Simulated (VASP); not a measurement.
# Te2Pt in VASP: single point with PBEsol

Aim: the single point of Te2Pt with PBEsol.

All numbers are computed with VASP 6.6.1; they aren't measurements. Logs are shortened: lines on timing, memory, paths and dates and some standing lists are left out, and cuts for length are marked.

## Step 1: The cell of the first run

The cell holds a slab with vacuum, 12 atoms: a = 4.045 Å, b = 6.538 Å, c = 24.095 Å, α = 90.00°, β = 90.00°, γ = 108.02°.

## Step 2: Single point, PBEsol ((0 1 1) slab cut from the bulk)

Input file INCAR:

```
PREC = Accurate
ENCUT = 520
EDIFF = 1E-6
ISMEAR = 0
SIGMA = 0.1
LREAL = False
LASPH = True
NELM = 100
ALGO = Fast
ISIF = 2
LWAVE = False
LCHARG = False
LDIPOL = True
IDIPOL = 3
DIPOL = 0.5 0.5 0.500
GGA = PS
NBANDS = 56
ISYM = 0
```

Input file KPOINTS:

```
Automatic mesh
0
Gamma
  9 6 1
```

Input file POSCAR:

```
Te2Pt
1.0
    4.0445688933      0.0000000000      0.0000000000
   -2.0222844467      6.2178826160      0.0000000000
    0.0000000000      0.0000000000     24.0948778303
Te Pt
8 4
Direct
    0.9836591238      0.9673182476      0.3112694761
    0.6990038846      0.3980077693      0.3283987328
    0.3249906280      0.6499812560      0.4313800731
    0.0403353889      0.0806707777      0.4485093298
    0.6663221322      0.3326442644      0.5514906702
    0.3816668931      0.7633337861      0.5686199269
    0.0076536364      0.0153072729      0.6716012672
    0.7229983973      0.4459967946      0.6887305239
    0.3413315042      0.6826630084      0.3198341045
    0.6826630084      0.3653260169      0.4399447015
    0.0239945126      0.0479890253      0.5600552985
    0.3653260169      0.7306520337      0.6801658955
```

Potentials or basis: VASP PAW PBE potentials, release 64 (Te, Pt).

Run with:

```sh
$ cat potpaw_PBE.64/Te/POTCAR potpaw_PBE.64/Pt/POTCAR > POTCAR
$ mpirun -np 1 vasp_std > vasp.out
```

OUTCAR:

```text
PREC = Accurate
   ENCUT = 520
   EDIFF = 1E-6
   ISMEAR = 0
   LREAL = False
   LASPH = True
   NELM = 100
   ISIF = 2
   GGA = PS
   ISYM = 0

 ion  position               nearest neighbor table
   1  0.984  0.967  0.311-   9 2.70   9 2.70   2 3.38   4 3.38   2 3.38   2 3.56
   2  0.699  0.398  0.328-   9 2.70   9 2.70  10 2.70   1 3.38   1 3.38   3 3.56   3 3.56   1 3.56

   3  0.325  0.650  0.431-   9 2.70  10 2.70  10 2.70   4 3.38   4 3.38   6 3.38   2 3.56   2 3.56
                             4 3.56
   4  0.040  0.081  0.449-  10 2.70  10 2.70  11 2.70   3 3.38   1 3.38   3 3.38   3 3.56   5 3.56
                             5 3.56
   5  0.666  0.333  0.551-  11 2.70  11 2.70  10 2.70   6 3.38   8 3.38   6 3.38   6 3.56   4 3.56
                             4 3.56
   6  0.382  0.763  0.569-  12 2.70  11 2.70  11 2.70   5 3.38   5 3.38   3 3.38   7 3.56   5 3.56
                             7 3.56
   7  0.008  0.015  0.672-  12 2.70  12 2.70  11 2.70   8 3.38   8 3.38   6 3.56   8 3.56   6 3.56

   8  0.723  0.446  0.689-  12 2.70  12 2.70   7 3.38   5 3.38   7 3.38   7 3.56
   9  0.341  0.683  0.320-   3 2.70   2 2.70   2 2.70   1 2.70   1 2.70
  10  0.683  0.365  0.440-   3 2.70   4 2.70   3 2.70   4 2.70   2 2.70   5 2.70
  11  0.024  0.048  0.560-   5 2.70   5 2.70   6 2.70   6 2.70   7 2.70   4 2.70
  12  0.365  0.731  0.680-   6 2.70   8 2.70   7 2.70   8 2.70   7 2.70

IMPORTANT INFORMATION: All symmetrisations will be switched off!
NOSYMM: (Re-)initialisation of all symmetry stuff for point group C_1.

----------------------------------------------------------------------------------------

                                     Primitive cell

  volume of cell :     605.9538

  direct lattice vectors                    reciprocal lattice vectors
     4.044568893  0.000000000  0.000000000     0.247245139  0.080413226  0.000000000
    -2.022284447  6.217882616  0.000000000     0.000000000  0.160826452  0.000000000
     0.000000000  0.000000000 24.094877830     0.000000000  0.000000000  0.041502597

  length of vectors
     4.044568893  6.538478310 24.094877830     0.259993165  0.160826452  0.041502597

  position of ions in fractional coordinates (direct lattice)
     0.983659124  0.967318248  0.311269476
     0.699003885  0.398007769  0.328398733
     0.324990628  0.649981256  0.431380073
     0.040335389  0.080670778  0.448509330
     0.666322132  0.332644264  0.551490670
     0.381666893  0.763333786  0.568619927
     0.007653636  0.015307273  0.671601267
     0.722998397  0.445996795  0.688730524
     0.341331504  0.682663008  0.319834105
     0.682663008  0.365326017  0.439944701
     0.023994513  0.047989025  0.560055299
     0.365326017  0.730652034  0.680165895

  ion indices of the primitive-cell ions
   primitive index   ion index
                 1           1
                 2           2
                 3           3
                 4           4
                 5           5
                 6           6
                 7           7
                 8           8
                 9           9
                10          10
                11          11
                12          12

----------------------------------------------------------------------------------------

 KPOINTS: Automatic mesh

Automatic generation of k-mesh.
 Grid dimensions read from file:
 generate k-points for:    9    6    1

 Generating k-lattice:

  Cartesian coordinates                     Fractional coordinates (reciprocal lattice)
     0.027471682  0.008934803  0.000000000     0.111111111  0.000000000  0.000000000
     0.000000000  0.026804409  0.000000000     0.000000000  0.166666667  0.000000000
     0.000000000  0.000000000  0.041502597     0.000000000  0.000000000  1.000000000

  Length of vectors
     0.028888129  0.026804409  0.041502597

  Shift w.r.t. Gamma in fractional coordinates (k-lattice)
     0.000000000  0.000000000  0.000000000

 -----------------------------------------------------------------------------
|                                                                             |
|           W    W    AA    RRRRR   N    N  II  N    N   GGGG   !!!           |
|           W    W   A  A   R    R  NN   N  II  NN   N  G    G  !!!           |
|           W    W  A    A  R    R  N N  N  II  N N  N  G       !!!           |
|           W WW W  AAAAAA  RRRRR   N  N N  II  N  N N  G  GGG   !            |
|           WW  WW  A    A  R   R   N   NN  II  N   NN  G    G                |
[... 20 lines left out ...]
 Following reciprocal coordinates:
            Coordinates               Weight
  0.000000  0.000000  0.000000      1.000000
  0.111111 -0.000000  0.000000      2.000000
  0.222222 -0.000000  0.000000      2.000000
  0.333333  0.000000  0.000000      2.000000
  0.444444 -0.000000  0.000000      2.000000
  0.000000  0.166667  0.000000      2.000000
[... 16 lines left out ...]
 -0.111111  0.333333  0.000000      2.000000
  0.000000  0.500000  0.000000      1.000000
 [... further k-points ...]
   k-points           NKPTS =     28   k-points in BZ     NKDIM =     28   number of bands    NBANDS=     56
   number of dos      NEDOS =    301   number of ions     NIONS =     12
   total plane-waves  NPLWV = 270000
   dimension x,y,z NGX =    30 NGY =   50 NGZ =  180
   dimension x,y,z NGXF=    60 NGYF=  100 NGZF=  360
   ions per type =               8   4
   NGX,Y,Z   is equivalent  to a cutoff of  12.33, 12.71, 12.42 a.u.
   NGXF,Y,Z  is equivalent  to a cutoff of  24.66, 25.43, 24.84 a.u.
 SYSTEM =  unknown system
   PREC   = accura    normal or accurate (medium, high low for compatibility)
   ISTART =      0    job   : 0-new  1-cont  2-samecut
   ICHARG =      2    charge: 1-file 2-atom 10-const
   ISPIN  =      1    spin polarized calculation?
   LNONCOLLINEAR =      F non collinear calculations
   LSORBIT =      F    spin-orbit coupling
   LASPH  =      T    aspherical Exc in radial PAW
   ENCUT  =  520.0 eV  38.22 Ry    6.18 a.u.   7.52 12.16 44.80*2*pi/ulx,y,z
   NELM   =    100;   NELMIN=  2; NELMDL= -5     # of ELM steps
   EDIFF  = 0.1E-05   stopping-criterion for ELM
   LREAL  =      F    real-space projection
   EDIFFG = 0.1E-04   stopping-criterion for IOM
   NSW    =      0    number of steps for IOM
   IBRION =     -1    ionic relax: 0-MD 1-quasi-New 2-CG
   NFREE  =      0    steps in history (QN), initial steepest desc. (CG)
   ISIF   =      2    stress and relaxation
   ISYM   =      0    0-nonsym 1-usesym 2-fastsym
   POTIM  = 0.5000    time-step for ionic-motion
   TEBEG  =    0.0;   TEEND  =   0.0 temperature during run
   PSTRESS=    0.0 pullay stress
   NELECT =      88.0000    total number of electrons
   NUPDOWN=      -1.0000    fix difference up-down
   EMIN   =  10.00;   EMAX   =-10.00  energy-range for DOS
   EFERMI =   0.00;   METHOD = LEGACY
   ISMEAR =     0;   SIGMA  =   0.10  broadening in eV -4-tet -1-fermi 0-gaus
   EFERMI_NEDOS =   21; number of points for ismear=-14 and -15
   IALGO  =     68    algorithm
   IMIX   =      4    mixing-type and parameters
     AMIX     =   0.40;   BMIX     =  1.00
     AMIX_MAG =   1.60;   BMIX_MAG =  1.00
  volume/ion in A,a.u.               =      50.50       340.76
  Fermi-wavevector in a.u.,A,eV,Ry     =   0.860510  1.626128 10.074806  0.740477
  Thomas-Fermi vector in A             =   1.978025
   LORBIT       =      0    0 simple, 1 ext, 2 COOP (PROOUT), +10 PAW based schemes
   GGA     = PS    functional components
   LHFCALC =     F    Hartree Fock is set to
   AEXX    =    0.0000 exact exchange contribution
   IVDW    =     0    specifies the selected vdW correction
   LEPSILON=     F    determine dielectric tensor
   LRPA    =     F    only Hartree local field effects (RPA)
 non-spin polarized calculation
 RMM-DIIS sequential band-by-band and
 Gauss-broadening in eV      SIGMA  =   0.10
  energy-cutoff  :      520.00
  volume of cell :      605.95
 maximum number of plane-waves:     16384
 NGX is ok and might be reduce to    30
   NGX = 15   NGY = 25   NGZ = 89

 dipolmoment           0.000000      0.000000     -0.000002 electrons x Angstroem

 number of electron      88.0000000 magnetization

 dipolmoment           0.000000      0.000000      0.000000 electrons x Angstroem

 Free energy of the ion-electron system (eV)
  ---------------------------------------------------
  ext. energy  EPLUGINS =         0.00000000
  ---------------------------------------------------
  free energy    TOTEN  =       -58.96672899 eV

  energy without entropy =      -58.92697428  energy(sigma->0) =      -58.94685163

 E-fermi :   1.2387     XC(G=0):  -5.7423

 val. band max:        1.2297259243   @ k =   0.2222   0.5000   0.0000
 cond. band min:       1.2417346791   @ k =   0.3333   0.3333   0.0000
 fundamental gap:      0.0120087548
 Fermi energy:         1.2386862964

 k-point     1 :       0.0000    0.0000    0.0000
  band No.  band energies     occupation
      1     -12.4294      2.00000
      2     -11.7310      2.00000
      3     -10.9274      2.00000
      4     -10.6055      2.00000
      5     -10.0732      2.00000
      6      -9.6860      2.00000
[... 1405 lines left out ...]
     55       5.6723      0.00000
     56       5.9502      0.00000

 [... further k-points ...]

------------------------ aborting loop because EDIFF is reached ----------------------------------------

 vacuum level on the upper side and lower side of the slab       (xc-potential included)        -0.104        -0.104

  FORCE on cell =-STRESS in cart. coord.  units (eV):
  Direction    XX          YY          ZZ          XY          YZ          ZX
  --------------------------------------------------------------------------------------
  -------------------------------------------------------------------------------------
  Total       -8.1151501     -6.5983729     -0.9776984     -0.0188967      1.6897492      0.0358149
  in kB      -21.4569334    -17.4464856     -2.5850920     -0.0499640      4.4677962      0.0946967
  external PRESSURE =     -13.8295037 kB  Pullay stress =       0.0000000 kB

 VOLUME and BASIS-vectors are now :
 -----------------------------------------------------------------------------
  energy-cutoff  :      520.00
  volume of cell :      605.95
      direct lattice vectors                 reciprocal lattice vectors
     4.044568893  0.000000000  0.000000000     0.247245139  0.080413226  0.000000000
    -2.022284447  6.217882616  0.000000000     0.000000000  0.160826452  0.000000000
     0.000000000  0.000000000 24.094877830     0.000000000  0.000000000  0.041502597

 POSITION                                       TOTAL-FORCE (eV/Angst)
 -----------------------------------------------------------------------------------
      2.02228      6.01467      7.50000         0.004812     -0.769920     -0.300160
      2.02228      2.47477      7.91273        -0.011442      0.313640     -0.422617
     -0.00000      4.04151     10.39405        -0.003678     -0.076628      0.224586
      0.00000      0.50160     10.80678         0.002582      0.129714     -0.043812
      2.02228      2.06834     13.28810        -0.002583     -0.129649      0.043818
      0.00000      4.74632     13.70083         0.003701      0.076683     -0.224528
     -0.00000      0.09518     16.18215         0.011475     -0.313663      0.422596
      2.02228      2.77316     16.59488        -0.004833      0.769850      0.300149
     -0.00000      4.24472      7.70636         0.003554      0.284248      0.811485
      2.02228      2.27155     10.60041        -0.003287      0.061743     -0.188086
     -0.00000      0.29839     13.49446         0.003318     -0.061645      0.188095
      0.00000      4.54311     16.38851        -0.003619     -0.284372     -0.811526
 -----------------------------------------------------------------------------------
    total drift:                               -0.000071     -0.000158      0.000019

  FREE ENERGIE OF THE ION-ELECTRON SYSTEM (eV)
  ---------------------------------------------------
  free  energy   TOTEN  =       -58.9667289857 eV

  energy  without entropy=      -58.9269742774  energy(sigma->0) =      -58.94685163

 vacuum level on the upper side and lower side of the slab         6.375         6.375
```

It took 19 min on 1 thread of Intel Xeon 6975P-C (Granite Rapids), shared host; peak memory 1 GiB.

What came out:

- Free energy: -58.9667 eV
- Largest force: 0.860 eV/Å
- Band gap on the k mesh: none (metal or under the smearing width)

Forces in eV/Å, atoms in the order of the input:
```
Te   0.005 -0.770 -0.300
Te  -0.011  0.314 -0.423
Te  -0.004 -0.077  0.225
Te   0.003  0.130 -0.044
Te  -0.003 -0.130  0.044
Te   0.004  0.077 -0.225
Te   0.011 -0.314  0.423
Te  -0.005  0.770  0.300
Pt   0.004  0.284  0.811
Pt  -0.003  0.062 -0.188
Pt   0.003 -0.062  0.188
Pt  -0.004 -0.284 -0.812
```

Caveat: the PAW data sets were made with another functional, which shifts forces and pressure a little.
